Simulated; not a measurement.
# HfTe2 (P-3m1): single point with PBE0

Aim: the single point of HfTe2 with PBE0.

Program: an electronic-structure code. These are calculated values, not measurements. Logs are shortened: lines on timing, memory, paths and dates and some standing lists are left out, and cuts for length are marked.

### Step 1. The crystal as given

It takes space group P-3m1 (No. 164, trigonal). The conventional cell has a = 3.992 Å, b = 3.992 Å, c = 7.032 Å, α = 90.00°, β = 90.00°, γ = 120.00°. Around Hf (site symmetry -3m) lie 6 Te at 2.89 Å. Te (site symmetry 3m) has 3 Hf at 2.89 Å as nearest neighbours.

The cell is a database's computed one.

### Step 2. Single point, PBE0

File input:

```
crystal:
  lattice:
    - [3.9924001523, 0.0, 0.0]
    - [-1.9962000762, 3.457519954, 0.0]
    - [0.0, 0.0, 7.03236271]
  atoms:
    - { symbol: Hf, position: [0.0, 0.0, 0.0] }
    - { symbol: Te, position: [0.6666666667, 0.3333333333, 0.75269935] }
    - { symbol: Te, position: [0.3333333333, 0.6666666667, 0.24730065] }
hamiltonian:
  xc: pbe0
  pseudopotentials: { kind: paw }
kpoints:
  mp_grid: { grid: [6, 6, 4] }
scf:
  occupations: { method: fermi_dirac, width: 0.05 }
output:
  forces: true
  stress: true
  eigenvalues: true
```

Potentials or basis: built-in PAW.

Standard output:

```text
Warning: output.stress: scf.convergence.dr2_threshold = 1e-7 eV (the SCF's general default) is looser than the 3e-10 eV advised for a printed stress (1e-10 eV for each atom of the cell: 3). What an SCF threshold leaves in a stress goes as its square root, and in the free energy as the threshold itself, and one threshold admits the most on a small cell: of the crystals measured, under no hybrid functional and no lock of the moments, on runs that ended without the residual-converged pass, on stresses that held no estimate of that error, the worst erred by over 100 MPa in a component at 1e-7 eV an atom and by under 5 at 1e-10. Set scf.convergence.dr2_threshold to 3e-10 eV or tighter. The threshold is an SCF's pass mark: one that does not reach it within its budget of iterations ends unconverged, or closes short of it on a stop that the run arms, and scf.convergence.dr2_threshold's page says what that costs each kind of run
Warning: output.stress: scf.exx.energy_threshold = 1e-6 eV is looser than the 3e-8 eV advised for a stress under a hybrid functional (1e-8 eV for each atom of the cell: 3). Every SCF of the exchange loop can meet its threshold on dr2 while the loop round them stops early: no threshold on dr2 bounds what that leaves in the stress. Set scf.exx.energy_threshold to 3e-8 eV or tighter. The threshold is the loop's pass mark: a loop that does not reach it within its budget of cycles ends unconverged, and scf.exx.energy_threshold's page has the law
GPUs: using 1 of 1 available (devices: 1).
Engine: dft, x86_64-unknown-linux-gnu
Pseudopotentials: kind: paw
Pseudopotential: Hf, paw, valence charge 26, recommended cutoff 420 eV (normal), Hf.paw
Pseudopotential: Te, paw, valence charge 16, recommended cutoff 420 eV (normal), Te.paw
Functional definition: PBE0
  parameter a = 0.25
  parameter kappa = 0.804
  parameter beta = 0.06672455060314922
  exchange = (1 - a)*pbe_x(kappa = kappa, mu = beta*pi^2/3) + a*exact_x
  correlation = pbe_c(beta = beta)
device memory: the entry about to start is reckoned to put 1.2 GiB on a device that reports 49.2 GiB free (of which the cap on the GPU budget leaves the run 18.0 GiB)
GPU FFT provider: cuFFT
GPU libraries: cuBLAS 13.8.2, cuFFT 12.4.0, cuSOLVER 12.3.4
Crystal: 3 atoms, lattice volume = 97.073 Å³
Basis set: ecut = 420 eV, 1943 PW (Γ), exchange–correlation on 54×54×96 points (8 copies of the dense FFT grid, shifted against one another)
Bands: 35, of which v1, the nominal top of the filled ones, is band 29 counted from 1 (28 counted from 0)
Symmetry: 12 space group operations
Space group: P-3m1 (ITA 164), of the structure as read, at distance tolerance 4.6e-5 Å
k-points: 24 of 144
Non-local potential: Hf, projectors of the file, l = 0: 3, l = 1: 2, l = 2: 2, l = 3: 3
Non-local potential: Te, projectors of the file, l = 0: 2, l = 1: 2, l = 2: 2, l = 3: 2
PAW form: soft (Blöchl's): semilocal exchange-correlation on the pseudo side does not see the compensation charge
PAW frozen core: Hf, regenerated for the run's functional, and the local potential with it (the file was generated under x = pbe(κ = 0.804, μ = 0.2195149727645171), c = pbe(β = 0.06672455060314922))
PAW frozen core: Te, regenerated for the run's functional, and the local potential with it (the file was generated under x = pbe(κ = 0.804, μ = 0.2195149727645171), c = pbe(β = 0.06672455060314922))
PAW one-centre angular grid: Hf, 590 points (default); XC on 64 Gauss nodes
PAW one-centre angular grid: Te, 590 points (default); XC on 64 Gauss nodes
Initial density: superposition of atomic densities (neutral atoms: chi_scale 0, normalization atom), corrected by the library's trained network
Initial wavefunctions: pseudopotential atomic-orbital guess
GPU buffer pool allocated for 34992 grid points (all kernels)
GPU transforms: local potential and band sums: pruned to the plane-wave sphere, on 27×27×48
Functional: x = pbe(κ = 0.804, μ = 0.2195149727645171), c = pbe(β = 0.06672455060314922), warm-up for x = 0.75 pbe(κ = 0.804, μ = 0.2195149727645171) + 0.25 exact, c = pbe(β = 0.06672455060314922)
SCF iter   1: F=—  HF=-29683.733913 eV  |F-HF|=—  |Δ(HF+E_count)|=         —  Δρ=1.64e-3  dr2=3.74e-3  ethr=1.77e-3  ⟨swp⟩=7.1  Hψ=3237  notcnv=0
preconditioner: auto → none  [insulator: Δε(μ)=0.133 eV  Ē_g=11.480 eV  σ=0.050 eV  W_gap=0.50  n_scr=22 (ndim 8)  ℏωp=20.6 eV  f_vac=0.110  D(μ)=1.13/eV (n_scr^D=2)]
SCF iter   2: F=—  HF=-29683.735774 eV  |F-HF|=—  |Δ(HF+E_count)|=   1.86e-3  Δρ=1.16e-3  dr2=5.33e-3  ethr=6.44e-6  ⟨swp⟩=4.5  Hψ=2895  notcnv=0
SCF iter   3: F=—  HF=-29683.735113 eV  |F-HF|=—  |Δ(HF+E_count)|=   6.60e-4  Δρ=6.17e-4  dr2=1.27e-3  ethr=6.44e-6  ⟨swp⟩=3.6  Hψ=1715  notcnv=0
iter 4 solved again at ethr=1.41e-7 eV; its pass at ethr=2.19e-6 eV (dr2=8.17e-5 eV) is discarded
SCF iter   4: F=—  HF=-29683.735054 eV  |F-HF|=—  |Δ(HF+E_count)|=   5.93e-5  Δρ=2.92e-4  dr2=7.81e-5  ethr=1.41e-7  ⟨swp⟩=2.9  Hψ=3311  notcnv=0
SCF iter   5: F=—  HF=-29683.735114 eV  |F-HF|=—  |Δ(HF+E_count)|=   5.99e-5  Δρ=7.87e-5  dr2=3.49e-6  ethr=1.35e-7  ⟨swp⟩=3.3  Hψ=1900  notcnv=0
SCF iter   6: F=—  HF=-29683.735123 eV  |F-HF|=—  |Δ(HF+E_count)|=   8.74e-6  Δρ=1.86e-5  dr2=1.87e-7  ethr=6.01e-9  ⟨swp⟩=3.6  Hψ=1760  notcnv=0
[... 92 lines left out ...]
SCF iter   6: F=—  HF=-29689.227915 eV  |F-HF|=—  |Δ(HF+E_count)|=   1.56e-8  Δρ=1.05e-6  dr2=1.49e-8  ethr=6.07e-11  ⟨swp⟩=3.2  Hψ=1741  notcnv=0
Mixer restart at iter 6: flushing history
SCF iter   7: F=—  HF=-29689.227915 eV  |F-HF|=—  |Δ(HF+E_count)|=   6.04e-8  Δρ=1.61e-6  dr2=4.66e-9  ethr=1.53e-12 (applied; sched 1.31e-12)  ⟨swp⟩=5.6  Hψ=2684  notcnv=0  defer=3
SCF iter   8: F=—  HF=-29689.227915 eV  |F-HF|=—  |Δ(HF+E_count)|=   3.38e-9  Δρ=1.13e-6  dr2=3.56e-9  ethr=1.36e-12 (applied; sched 1.31e-12)  ⟨swp⟩=5.0  Hψ=2411  notcnv=0  defer=3
SCF iter   9: F=-29689.227915 eV  HF=-29689.227915 eV  |F-HF|=7.20e-10  |Δ(HF+E_count)|=  2.36e-10  Δρ=6.49e-7  dr2=9.10e-10  ethr=1.31e-12  ⟨swp⟩=4.7  Hψ=2140  notcnv=0  defer=4
SCF 6 converged in 9 iterations: F = -29689.227915 eV  dr2 = 9.10e-10
  Residual-converged pass: ⟨swp⟩=3.2  Hψ=2060  notcnv=0  max |occ|·‖R‖ = 2.7e-7 eV (tolerance 2.7e-7 eV)  dr2=9.16e-10  dr2_onsite=4.06e-11  max |Δocc| = 3.2e-13
hybrid outer 5: dexx = +3.408e-6 eV, tail = 1.60e-7 eV, Δε = 4.88e-2 eV (about 6.12e-3 eV left of the loop's levels), ΔF = 5.12e-3 eV/Å (tail 1.35e-3)
GPU FFT provider: cuFFT
GPU libraries: cuBLAS 13.8.2, cuFFT 12.4.0, cuSOLVER 12.3.4
GPU buffer pool allocated for 34992 grid points (all kernels)
GPU transforms: local potential and band sums: pruned to the plane-wave sphere, on 27×27×48
Exchange kernel: α = 0.2500, full range, Wigner–Seitz truncation, v(0) = 19868.2398 eV·Å³, q-mesh 6×6×4, nearest image of the exchange supercell L = 23.95 Å, pair-density grid 18×18×30, without the augmentation charges, whose exchange is taken in its separable form by FFT convolution over the k-point mesh (sized by the pseudopotential files, 24×24×48 at the most), smooth part of the exact exchange by density-matrix convolution in up to 6.24 GiB of GPU memory as planned if the GPU has room (build and FFT work areas not counted)
Frozen-core exchange: fock
SCF iter   1: F=—  HF=-29689.227915 eV  |F-HF|=—  |Δ(HF+E_count)|=         —  Δρ=8.61e-7  dr2=1.18e-9  ethr=7.20e-10  ⟨swp⟩=6.3  Hψ=1880  notcnv=0
preconditioner: auto → none  [insulator: Δε(μ)=0.657 eV  Ē_g=14.858 eV  σ=0.050 eV  W_gap=1.00  n_scr=22 (ndim 8)  ℏωp=20.6 eV  f_vac=0.112  D(μ)=0.00/eV (n_scr^D=0)]
SCF iter   2: F=—  HF=-29689.227915 eV  |F-HF|=—  |Δ(HF+E_count)|=  7.28e-10  Δρ=6.25e-7  dr2=1.25e-9  ethr=1.96e-12  ⟨swp⟩=4.4  Hψ=2240  notcnv=0  defer=2
SCF iter   3: F=-29689.227915 eV  HF=-29689.227915 eV  |F-HF|=2.18e-11  |Δ(HF+E_count)|=  1.89e-10  Δρ=3.43e-7  dr2=7.17e-11  ethr=1.96e-12  ⟨swp⟩=3.3  Hψ=1651  notcnv=0  defer=2
SCF 7 converged in 3 iterations: F = -29689.227915 eV  dr2 = 7.17e-11
  Residual-converged pass: ⟨swp⟩=3.4  Hψ=2186  notcnv=0  max |occ|·‖R‖ = 2.7e-7 eV (tolerance 2.7e-7 eV)  dr2=7.17e-11  dr2_onsite=8.39e-12  max |Δocc| = 5.0e-15
hybrid outer 6: dexx = +6.047e-10 eV, tail = 2.21e-10 eV, Δε = 8.42e-5 eV (about 2.19e-5 eV left of the loop's levels), ΔF = 4.15e-5 eV/Å (tail 1.14e-4)
hybrid SCF converged: 6 outer / 40 inner (+9 warm-up), last move |dexx| = 6.05e-10 eV, tail = 2.21e-10 eV
Stability not checked: this state was not tested for a lower state beside it, because the functional holds exact exchange (a hybrid, or Hartree-Fock), whose exchange loop this test does not read (fock_operator; see scf.lower_state_search)
Free energy (F): -29689.227915 eV
Frozen-core exchange: fock
Harris-Foulkes:  -29689.227915 eV  (|F-HF|=2.18e-11)
Internal energy: -29689.227863 eV  (E = F + TS)
E sigma→0 (E₀):  -29689.227889 eV
Entropy (-TS):   -0.000052 eV (-0.017 meV/atom)
Fermi energy:    10.236710 eV
--- Per-component energies (eV) ---
  E_band       = -875.830049
  E_kinetic    = 776.022106
  E_local      = -10666.042268  (includes V_loc(G=0)·N_el)
  E_nonlocal   = -1881.135463
  E_hartree    = 5422.306112
  E_xc         = -420.309198
  E_vxc        = -364.022908  (∫ρ·V_xc dr)
  E_exx        = -229.402848  (= α·E_x^exact, valence–valence)
  E_paw        = -16140.713355  (= ΣΔE_a)
  E_vpaw       = 873.542452  (= ΣTr[D̂ρ^β])
  E_aug_tail   = -0.000365  (compensation charges beyond the density's cutoff)
  E_ewald      = -6550.728250
  E_core_change = 0.775669  (= ΣΔE_core)
  E_smearing   = -0.000052  (= −TS)
  E_closure    = -0.000001  (closes the sum)
  Σ components = -29689.227915   (vs F -29689.227915, Δ=0.00e0)
--- Forces (eV/Å), atoms counted from 1 ---
  atom   1  Hf    -0.00000000    -0.00000000     0.00000000
  atom   2  Te     0.00000000    -0.00000000    -0.00880564
  atom   3  Te    -0.00000000     0.00000000     0.00880564
  max |Σ_I F_I| component: 5.78e-19 eV/Å
--- Stress (GPa, compression-positive) ---
        0.606608      -0.000000      -0.000000
       -0.000000       0.606608       0.000000
       -0.000000       0.000000       0.227316
  P = ⅓ Tr σ = 0.4802 GPa (4.802 kbar)
--- Band table (eV; the first three rows and the last of 24) ---
  k-point 0: bands = ["-57.1333", "-29.2613", "-29.2613", "-29.2576", "-29.2576", "-29.2420", "-29.2420", "-29.2404", "-29.2404", "-29.2371", "-29.2358", "-24.3518", "-24.3144", "-24.3144", "-7.1402", "-7.1195", "-7.1159", "-7.1107", "-7.1107", "-7.1042", "-7.1042", "-3.8521", "-2.3567", "3.9507", "6.9778", "6.9778", "9.2824", "9.9124", "9.9124", "11.6239", "11.6239", "11.6642", "14.9199", "14.9199", "15.1658"]
  k-point 1: bands = ["-57.1333", "-29.2616", "-29.2616", "-29.2572", "-29.2572", "-29.2419", "-29.2419", "-29.2404", "-29.2404", "-29.2369", "-29.2359", "-24.3517", "-24.3144", "-24.3144", "-7.1402", "-7.1195", "-7.1159", "-7.1107", "-7.1107", "-7.1042", "-7.1042", "-3.7633", "-2.5223", "4.4140", "6.9961", "6.9961", "8.1780", "9.8401", "9.8401", "11.6170", "11.6170", "12.0513", "15.0964", "15.0964", "15.2828"]
  k-point 2: bands = ["-57.1333", "-29.2618", "-29.2618", "-29.2570", "-29.2570", "-29.2419", "-29.2419", "-29.2404", "-29.2404", "-29.2366", "-29.2362", "-24.3517", "-24.3144", "-24.3144", "-7.1402", "-7.1195", "-7.1159", "-7.1107", "-7.1107", "-7.1043", "-7.1043", "-3.6487", "-2.7092", "5.1121", "7.0151", "7.0151", "7.0778", "9.7700", "9.7700", "11.6097", "11.6097", "12.2199", "15.2868", "15.2868", "15.4159"]
  k-point 23: bands = ["-57.1311", "-29.2620", "-29.2577", "-29.2577", "-29.2549", "-29.2411", "-29.2411", "-29.2404", "-29.2396", "-29.2332", "-29.2332", "-24.3781", "-24.3781", "-24.3266", "-7.1348", "-7.1282", "-7.1127", "-7.1127", "-7.1059", "-7.1059", "-7.1035", "-2.0258", "-2.0258", "4.8183", "5.2279", "5.2279", "6.4137", "7.2242", "7.2242", "12.3950", "12.7704", "12.7704", "15.1202", "15.1202", "17.0088"]
```

Wall time 66 s (1 × NVIDIA H100 80GB HBM3 with 2 threads of AMD EPYC 7R13 (Zen 3), shared host); peak memory 3.6 GiB.

Results:

```
Free energy            : -29689.2279 eV
Pressure               : 0.5 GPa
Largest force          : 0.009 eV/Å
Band gap on the k mesh : 0.66 eV, indirect (least direct gap 1.71 eV)
```

Forces in eV/Å, atoms in the order of the input:
```
Hf   0.000  0.000  0.000
Te   0.000  0.000 -0.009
Te   0.000  0.000  0.009
```

Stress tensor (GPa, compression positive):
```
0.61 0.00 0.00
0.00 0.61 0.00
0.00 0.00 0.23
```

Levels at points of the mesh, in eV from the valence-band top:
| k point | band 26 | band 27 | band 28 | band 29 | band 30 | band 31 | band 32 | band 33 |
| --- | --- | --- | --- | --- | --- | --- | --- | --- |
| (0.00, 0.00, 0.00) | -2.93 | -0.63 | 0.00 | 0.00 | 1.71 | 1.71 | 1.75 | 5.01 |
| (0.00, 0.00, -0.50) | -2.90 | -2.83 | -0.14 | -0.14 | 1.70 | 1.70 | 2.31 | 5.37 |
| (0.00, -0.50, 0.00) | -3.32 | -3.04 | -2.95 | -1.84 | 0.87 | 3.41 | 3.45 | 4.48 |
| (0.00, -0.50, -0.50) | -3.31 | -3.08 | -1.92 | -1.60 | 0.66 | 3.44 | 3.45 | 4.82 |

Caveat: spin-orbit coupling is left out, which moves the levels of the heavy elements; this functional lacks dispersion, which binds the layers, so the pressure and a relaxed spacing across them are unreliable; the PAW data sets come from PBE, with cores solved anew for the run's functional, which leaves a small shift of forces and pressure; the thresholds are loose for stress.
